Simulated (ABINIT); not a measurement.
# TaC (Fm-3m) in ABINIT: notebook

One crystal, TaC, is run at these levels: PW91, WC; tasks: single point.

Program: ABINIT 10.8.3 (patched build). These are calculated values, not measurements. Logs are shortened: lines on timing, memory, paths and dates and some standing lists are left out, and cuts for length are marked. The log counts tension as positive stress, the text compression.

## (1) The structure

Symmetry: Fm-3m, No. 225, cubic system. The conventional cell has a = 4.446 Å, b = 4.446 Å, c = 4.446 Å, α = 90.00°, β = 90.00°, γ = 90.00°. Around Ta (site symmetry m-3m) lie 6 C at 2.22 Å. Around C (site symmetry m-3m) lie 6 Ta at 2.22 Å.

## (2) Single point, PW91

Contents of run.abi:

```
# Pseudopotentials
pp_dirpath "./"
pseudos "Ta.GGA_PBE-JTH.xml, C.GGA_PBE-JTH.xml"

# Structure
acell 3*1.0 Angstrom
rprim
     0.0000000000     2.2230000000     2.2230000000
     2.2230000000     0.0000000000     2.2230000000
     2.2230000000     2.2230000000     0.0000000000
ntypat 2
znucl 73 6
natom 2
typat 1 2
xcart
     0.0000000000     0.0000000000     0.0000000000
     2.2230000000     2.2230000000     2.2230000000 Angstrom

# Plane-wave basis
ecut 625.861884 eV
pawecutdg 45.0
pawxcdev 0

# k points
kptopt 1
ngkpt 10 10 10
nshiftk 1
shiftk 0.0 0.0 0.0

# Exchange and correlation
ixc -109134

# Bands and occupations
nband 13
occopt 3
tsmear 0.00183747

# SCF cycle
nstep 100
tolvrs 1.0e-9

# Output
iomode 3
prtwf 0
prteig 0
prtebands 0
enunit 2
prtden 1
prtvha 1
prtvclmb 1
prtpot 1
```

Potentials or basis: JTH PAW PBE v2.0.

Launch:

```sh
abinit run.abi > log 2>&1
```

run.abo:

```text
.Version 10.8.3 of ABINIT
 Symmetries : space group Fm -3 m (#225); Bravais cF (face-center cubic)
================================================================================
 Values of the parameters that define the memory need of the present run
     intxc =       0    ionmov =       0      iscf =      17    lmnmax =      18
     lnmax =       6     mgfft =      27  mpssoang =       3    mqgrid =    3001
     natom =       2  nloc_mem =       2    nspden =       1   nspinor =       1
    nsppol =       1      nsym =      48    n1xccc =       1    ntypat =       2
    occopt =       3   xclevel =       2
       mpw =         801          nfft =       19683          nkpt =          47
 PAW method is used; the additional fine FFT grid is defined by:
   mgfftf=        36    nfftf =     46656
================================================================================
================================================================================

--------------------------------------------------------------------------------
------------- Echo of variables that govern the present computation ------------
--------------------------------------------------------------------------------
 -outvars: echo values of preprocessed input variables --------
            acell      1.8897261259E+00  1.8897261259E+00  1.8897261259E+00 Bohr
              amu      1.80947900E+02  1.20110000E+01
             ecut      2.30000000E+01 Hartree
           enunit           2
              ixc     -109134
         kptrlatt       10    0    0      0   10    0      0    0   10
          kptrlen      5.94091485E+01
            natom           2
            nband          13
            ngfft          27      27      27
          ngfftdg          36      36      36
             nkpt          47
            nstep         100
             nsym          48
           ntypat           2
           occopt           3
        pawecutdg      4.50000000E+01 Hartree
         pawxcdev           0
        prtebands           0
           prteig           0
           prtpot           1
         prtvclmb           1
           prtvha           1
            prtwf           0
            rprim      0.0000000000E+00  2.2230000000E+00  2.2230000000E+00
                       2.2230000000E+00  0.0000000000E+00  2.2230000000E+00
                       2.2230000000E+00  2.2230000000E+00  0.0000000000E+00
          spgroup         225
           tolvrs      1.00000000E-09
           tsmear      1.83747000E-03 Hartree
            typat      1  2
           useylm           1
           xangst      0.0000000000E+00  0.0000000000E+00  0.0000000000E+00
                       2.2230000000E+00  2.2230000000E+00  2.2230000000E+00
            xcart      0.0000000000E+00  0.0000000000E+00  0.0000000000E+00
                       4.2008611779E+00  4.2008611779E+00  4.2008611779E+00
             xred      0.0000000000E+00  0.0000000000E+00  0.0000000000E+00
                       5.0000000000E-01  5.0000000000E-01  5.0000000000E-01
            znucl       73.00000    6.00000

================================================================================

 chkinp: Checking input parameters for consistency.

================================================================================
== DATASET  1 ==================================================================

--- !DatasetInfo
iteration_state: {dtset: 1, }
dimensions: {natom: 2, nkpt: 47, mband: 13, nsppol: 1, nspinor: 1, nspden: 1, mpw: 801, }
cutoff_energies: {ecut:  23.0, pawecutdg:  45.0, }
electrons: {nelect:   1.70000000E+01, charge:   0.00000000E+00, occopt:   3.00000000E+00, tsmear:   1.83747000E-03, }
meta: {optdriver: 0, ionmov: 0, optcell: 0, iscf: 17, paral_kgb: 0, }
...

 Real(R)+Recip(G) space primitive vectors, cartesian coordinates (Bohr,Bohr^-1):
 R(1)=  0.0000000  4.2008612  4.2008612  G(1)= -0.1190232  0.1190232  0.1190232
 R(2)=  4.2008612  0.0000000  4.2008612  G(2)=  0.1190232 -0.1190232  0.1190232
 R(3)=  4.2008612  4.2008612  0.0000000  G(3)=  0.1190232  0.1190232 -0.1190232
 Unit cell volume ucvol=  1.4826717E+02 bohr^3
 Angles (23,13,12)=  6.00000000E+01  6.00000000E+01  6.00000000E+01 degrees

 Coarse grid specifications (used for wave-functions):

 getcut: wavevector=  0.0000  0.0000  0.0000  ngfft=  27  27  27
         ecut(hartree)=     23.000   => boxcut(ratio)=   2.03017

 Fine grid specifications (used for densities):

 getcut: wavevector=  0.0000  0.0000  0.0000  ngfft=  36  36  36
         ecut(hartree)=     45.000   => boxcut(ratio)=   2.00668

--- Pseudopotential description ------------------------------------------------
- pspini: atom type   1  psp file is ./Ta.GGA_PBE-JTH.xml
 Pseudopotential format is: paw10
 basis_size (lnmax)=  6 (lmn_size= 18), orbitals=   0   0   1   1   2   2
 Spheres core radius: rc_sph= 2.41973345
 Shapefunction is SIN type: shapef(r)=[sin(pi*r/rshp)/(pi*r/rshp)]**2
 Radius for shape functions =  2.11065461
 Compensation charge density is not taken into account in XC energy/potential

- pspini: atom type   2  psp file is ./C.GGA_PBE-JTH.xml
 Pseudopotential format is: paw10
 basis_size (lnmax)=  4 (lmn_size=  8), orbitals=   0   0   1   1
 Spheres core radius: rc_sph= 1.50736703
 Shapefunction is SIN type: shapef(r)=[sin(pi*r/rshp)/(pi*r/rshp)]**2
 Radius for shape functions =  1.30052589
 Compensation charge density is not taken into account in XC energy/potential

   1.38181789E+03                                ecore*ucvol(ha*bohr**3)
--------------------------------------------------------------------------------

================================================================================

--- !BeginCycle
iteration_state: {dtset: 1, }
solver: {iscf: 17, nstep: 100, nline: 4, wfoptalg: 10, }
tolerances: {tolvrs: 1.00E-09, }
...

     iter   Etot(hartree)      deltaE(h)  residm     nres2
 ETOT  1  -62.328803482524    -6.233E+01 1.551E+01 6.777E+00
 ETOT  2  -64.880880813768    -2.552E+00 1.910E-01 1.116E+01
 ETOT  3  -64.848201649979     3.268E-02 9.700E-02 1.937E+00
 ETOT  4  -64.844905649610     3.296E-03 2.784E-02 6.005E-01
 ETOT  5  -64.842913044923     1.993E-03 1.207E-02 2.853E-02
 ETOT  6  -64.843110652112    -1.976E-04 1.369E-03 5.393E-03
 ETOT  7  -64.843131783939    -2.113E-05 1.428E-03 2.796E-03
 ETOT  8  -64.843122006377     9.778E-06 2.185E-04 1.449E-04
 ETOT  9  -64.843122277750    -2.714E-07 1.421E-04 3.330E-05
 ETOT 10  -64.843122293884    -1.613E-08 1.140E-04 5.518E-06
 ETOT 11  -64.843122286864     7.020E-09 1.135E-04 1.079E-06
 ETOT 12  -64.843122283574     3.290E-09 1.251E-04 3.848E-08
 ETOT 13  -64.843122283615    -4.135E-11 9.197E-05 1.445E-08
 ETOT 14  -64.843122283616    -1.705E-13 1.149E-04 2.872E-08
 ETOT 15  -64.843122283568     4.761E-11 7.892E-05 4.158E-09
 ETOT 16  -64.843122283554     1.376E-11 9.594E-05 1.260E-10

 At SCF step   16       nres2   =  1.26E-10 < tolvrs=  1.00E-09 =>converged.

 Cartesian components of stress tensor (hartree/bohr^3)
  sigma(1 1)= -2.19621259E-04  sigma(3 2)=  0.00000000E+00
  sigma(2 2)= -2.19621259E-04  sigma(3 1)=  0.00000000E+00
  sigma(3 3)= -2.19621259E-04  sigma(2 1)=  0.00000000E+00

--- !ResultsGS
iteration_state: {dtset: 1, }
comment   : Summary of ground state results
lattice_vectors:
- [  0.0000000,   4.2008612,   4.2008612, ]
- [  4.2008612,   0.0000000,   4.2008612, ]
- [  4.2008612,   4.2008612,   0.0000000, ]
lattice_lengths: [   5.94091,    5.94091,    5.94091, ]
lattice_angles: [ 60.000,  60.000,  60.000, ] # degrees, (23, 13, 12)
lattice_volume:   1.4826717E+02
convergence: {deltae:  1.376E-11, res2:  1.260E-10, residm:  9.594E-05, diffor: null, }
etotal    :  -6.48431223E+01
entropy   :   0.00000000E+00
fermie    :   1.79414329E-01
cartesian_stress_tensor: # hartree/bohr^3
- [ -2.19621259E-04,   0.00000000E+00,   0.00000000E+00, ]
- [  0.00000000E+00,  -2.19621259E-04,   0.00000000E+00, ]
- [  0.00000000E+00,   0.00000000E+00,  -2.19621259E-04, ]
pressure_GPa:   6.4615E+00
xred      :
- [  0.0000E+00,   0.0000E+00,   0.0000E+00, Ta]
- [  5.0000E-01,   5.0000E-01,   5.0000E-01,  C]
cartesian_forces: # hartree/bohr
- [ -0.00000000E+00,  -0.00000000E+00,  -0.00000000E+00, ]
- [ -0.00000000E+00,  -0.00000000E+00,  -0.00000000E+00, ]
force_length_stats: {min:   0.00000000E+00, max:   0.00000000E+00, mean:   0.00000000E+00, }
...

 Integrated electronic density in atomic spheres:
 ------------------------------------------------
 Atom  Sphere_radius  Integrated_density
    1        2.41973         10.71991843
    2        1.50737          2.50825937

================================================================================

 ----iterations are completed or convergence reached----

 Mean square residual over all n,k,spin=   17.931E-08; max=  95.942E-06
 reduced coordinates (array xred) for    2 atoms
       0.000000000000      0.000000000000      0.000000000000
       0.500000000000      0.500000000000      0.500000000000
 rms dE/dt=  0.0000E+00; max dE/dt=  0.0000E+00; dE/dt below (all hartree)
    1       0.000000000000      0.000000000000      0.000000000000
    2       0.000000000000      0.000000000000      0.000000000000

 cartesian coordinates (angstrom) at end:
    1      0.00000000000000     0.00000000000000     0.00000000000000
    2      2.22300000000000     2.22300000000000     2.22300000000000

 cartesian forces (hartree/bohr) at end:
    1     -0.00000000000000    -0.00000000000000    -0.00000000000000
    2     -0.00000000000000    -0.00000000000000    -0.00000000000000
 frms,max,avg= 0.0000000E+00 0.0000000E+00   0.000E+00  0.000E+00  0.000E+00 h/b

 cartesian forces (eV/Angstrom) at end:
    1     -0.00000000000000    -0.00000000000000    -0.00000000000000
    2     -0.00000000000000    -0.00000000000000    -0.00000000000000
 frms,max,avg= 0.0000000E+00 0.0000000E+00   0.000E+00  0.000E+00  0.000E+00 e/A
 length scales=  1.889726125908  1.889726125908  1.889726125908 bohr
              =  1.000000000000  1.000000000000  1.000000000000 angstroms
 Fermi (or HOMO) energy (hartree) =   0.17941   Average Vxc (hartree)=  -0.48517
 Eigenvalues (hartree) for nkpt=  47  k points:
 kpt#   1, nband= 13, wtk=  0.00100, kpt=  0.0000  0.0000  0.0000 (reduced coord)
  -2.34933   -1.10798   -1.10798   -1.10798   -0.36322    0.13205    0.13205    0.13205
   0.16321    0.16321    0.16321    0.20558    0.20558
      occupation numbers for kpt#   1
   2.00000    2.00000    2.00000    2.00000    2.00000    2.00000    2.00000    2.00000
   1.99970    1.99970    1.99970    0.00000    0.00000
 prteigrs : prtvol=0 or 1, do not print more k-points.

 Fermi (or HOMO) energy (eV) =   4.88211   Average Vxc (eV)= -13.20221
 Eigenvalues (   eV  ) for nkpt=  47  k points:
 kpt#   1, nband= 13, wtk=  0.00100, kpt=  0.0000  0.0000  0.0000 (reduced coord)
 -63.92852  -30.14978  -30.14978  -30.14978   -9.88385    3.59335    3.59335    3.59335
   4.44123    4.44123    4.44123    5.59421    5.59421
 prteigrs : prtvol=0 or 1, do not print more k-points.

--- !EnergyTerms
iteration_state     : {dtset: 1, }
comment             : Components of total free energy in Hartree
kinetic             :  9.33545623268889E+00
hartree             :  7.67122926208999E+00
xc                  : -1.04078310024424E+01
Ewald energy        : -5.72222969896770E+01
psp_core            :  9.31978355511556E+00
local_psp           : -8.11767449920572E+00
PAW spherical_terms : -1.54216992947801E+01
internal            : -6.48430327362107E+01
'-kT*entropy'       : -8.65638643787609E-05
total_energy        : -6.48431193000751E+01
total_energy_eV     : -1.76447116466857E+03
...

--- !EnergyTermsDC
iteration_state     : {dtset: 1, }
comment             : '"Double-counting" decomposition of free energy'
band_energy         : -1.18135901658402E+01
Ewald energy        : -5.72222969896770E+01
psp_core            :  9.31978355511556E+00
xc_dc               : -1.17560390075525E+01
PAW spherical_terms :  6.62910688826431E+00
internal            : -6.48430357196898E+01
'-kT*entropy'       : -8.65638643787609E-05
total_energy_dc     : -6.48431222835541E+01
total_energy_dc_eV  : -1.76447124585317E+03
...

--- !EnergyTermsWithPAWCore
iteration_state     : {dtset: 1, }
comment             : 'Components of total free energy, including PAW core contributions'
Total energy        : -1.56446797038459E+04
Total energy DC     : -1.56446797068294E+04
Total energy (eV)   : -4.25713422116010E+05
Total energy DC (eV): -4.25713422197195E+05
...

 Cartesian components of stress tensor (hartree/bohr^3)
  sigma(1 1)= -2.19621259E-04  sigma(3 2)=  0.00000000E+00
  sigma(2 2)= -2.19621259E-04  sigma(3 1)=  0.00000000E+00
  sigma(3 3)= -2.19621259E-04  sigma(2 1)=  0.00000000E+00

-Cartesian components of stress tensor (GPa)         [Pressure=  6.4615E+00 GPa]
- sigma(1 1)= -6.46148051E+00  sigma(3 2)=  0.00000000E+00
- sigma(2 2)= -6.46148051E+00  sigma(3 1)=  0.00000000E+00
- sigma(3 3)= -6.46148051E+00  sigma(2 1)=  0.00000000E+00

== END DATASET(S) ==============================================================
================================================================================

 -outvars: echo values of variables after computation  --------
            acell      1.8897261259E+00  1.8897261259E+00  1.8897261259E+00 Bohr
           etotal     -6.4843122284E+01
            fcart     -0.0000000000E+00 -0.0000000000E+00 -0.0000000000E+00
                      -0.0000000000E+00 -0.0000000000E+00 -0.0000000000E+00
            rprim      0.0000000000E+00  2.2230000000E+00  2.2230000000E+00
                       2.2230000000E+00  0.0000000000E+00  2.2230000000E+00
                       2.2230000000E+00  2.2230000000E+00  0.0000000000E+00
           strten     -2.1962125868E-04 -2.1962125868E-04 -2.1962125868E-04
                       0.0000000000E+00  0.0000000000E+00  0.0000000000E+00
           xangst      0.0000000000E+00  0.0000000000E+00  0.0000000000E+00
                       2.2230000000E+00  2.2230000000E+00  2.2230000000E+00
             xred      0.0000000000E+00  0.0000000000E+00  0.0000000000E+00
                       5.0000000000E-01  5.0000000000E-01  5.0000000000E-01
 Calculation completed.
```

It took 29 s on 1 thread of Arm Neoverse V1, shared host; peak memory 0.12 GiB.

What came out:

```
Free energy                                           : -1764.4712 eV
Pressure                                              : 6.5 GPa
Band gap on the k mesh                                : none (metal or under the smearing width)
Valence electrons inside the program's atomic spheres : Ta 10.72; C 2.51
```

Caveat: the PAW data sets were made with another functional, which shifts forces and pressure a little.

## (3) Single point, WC

Edit run.abi of step 2 so:

```diff
@@ -30,3 +30,3 @@
 # Exchange and correlation
-ixc -109134
+ixc 23
```

Potentials or basis: JTH PAW PBE v2.0.

Launch:

```sh
abinit run.abi > log 2>&1
```

run.abo:

```text
.Version 10.8.3 of ABINIT
 Symmetries : space group Fm -3 m (#225); Bravais cF (face-center cubic)
================================================================================
 Values of the parameters that define the memory need of the present run
     intxc =       0    ionmov =       0      iscf =      17    lmnmax =      18
     lnmax =       6     mgfft =      27  mpssoang =       3    mqgrid =    3001
     natom =       2  nloc_mem =       2    nspden =       1   nspinor =       1
    nsppol =       1      nsym =      48    n1xccc =       1    ntypat =       2
    occopt =       3   xclevel =       2
       mpw =         801          nfft =       19683          nkpt =          47
 PAW method is used; the additional fine FFT grid is defined by:
   mgfftf=        36    nfftf =     46656
================================================================================
================================================================================

--------------------------------------------------------------------------------
------------- Echo of variables that govern the present computation ------------
--------------------------------------------------------------------------------
 -outvars: echo values of preprocessed input variables --------
            acell      1.8897261259E+00  1.8897261259E+00  1.8897261259E+00 Bohr
              amu      1.80947900E+02  1.20110000E+01
             ecut      2.30000000E+01 Hartree
           enunit           2
              ixc          23
         kptrlatt       10    0    0      0   10    0      0    0   10
          kptrlen      5.94091485E+01
[... 223 lines left out ...]
PAW spherical_terms :  6.54915977517499E+00
internal            : -6.48446451650128E+01
'-kT*entropy'       : -8.55175431574033E-05
total_energy_dc     : -6.48447306825559E+01
total_energy_dc_eV  : -1.76451501261964E+03
...

--- !EnergyTermsWithPAWCore
iteration_state     : {dtset: 1, }
comment             : 'Components of total free energy, including PAW core contributions'
Total energy        : -1.56418934571527E+04
Total energy DC     : -1.56418934593995E+04
Total energy (eV)   : -4.25637604481066E+05
Total energy DC (eV): -4.25637604542205E+05
...

 Cartesian components of stress tensor (hartree/bohr^3)
  sigma(1 1)=  6.60986647E-06  sigma(3 2)=  0.00000000E+00
  sigma(2 2)=  6.60986647E-06  sigma(3 1)=  0.00000000E+00
  sigma(3 3)=  6.60986647E-06  sigma(2 1)=  0.00000000E+00

-Cartesian components of stress tensor (GPa)         [Pressure= -1.9447E-01 GPa]
- sigma(1 1)=  1.94468986E-01  sigma(3 2)=  0.00000000E+00
- sigma(2 2)=  1.94468986E-01  sigma(3 1)=  0.00000000E+00
- sigma(3 3)=  1.94468986E-01  sigma(2 1)=  0.00000000E+00

== END DATASET(S) ==============================================================
================================================================================

 -outvars: echo values of variables after computation  --------
            acell      1.8897261259E+00  1.8897261259E+00  1.8897261259E+00 Bohr
           etotal     -6.4844730683E+01
            fcart     -0.0000000000E+00 -0.0000000000E+00 -0.0000000000E+00
                      -0.0000000000E+00 -0.0000000000E+00 -0.0000000000E+00
            rprim      0.0000000000E+00  2.2230000000E+00  2.2230000000E+00
                       2.2230000000E+00  0.0000000000E+00  2.2230000000E+00
                       2.2230000000E+00  2.2230000000E+00  0.0000000000E+00
           strten      6.6098664728E-06  6.6098664729E-06  6.6098664728E-06
                       0.0000000000E+00  0.0000000000E+00  0.0000000000E+00
           xangst      0.0000000000E+00  0.0000000000E+00  0.0000000000E+00
                       2.2230000000E+00  2.2230000000E+00  2.2230000000E+00
             xred      0.0000000000E+00  0.0000000000E+00  0.0000000000E+00
                       5.0000000000E-01  5.0000000000E-01  5.0000000000E-01
 Calculation completed.
```

It took 24 s on 1 thread of Arm Neoverse V1, shared host; peak memory 0.11 GiB.

What came out:

- Free energy: -1764.5150 eV
- Pressure: -0.2 GPa
- Band gap on the k mesh: none (metal or under the smearing width)
- Valence electrons inside the program's atomic spheres: Ta 10.73; C 2.49

Caveat: the PAW data sets were made with another functional, which shifts forces and pressure a little.
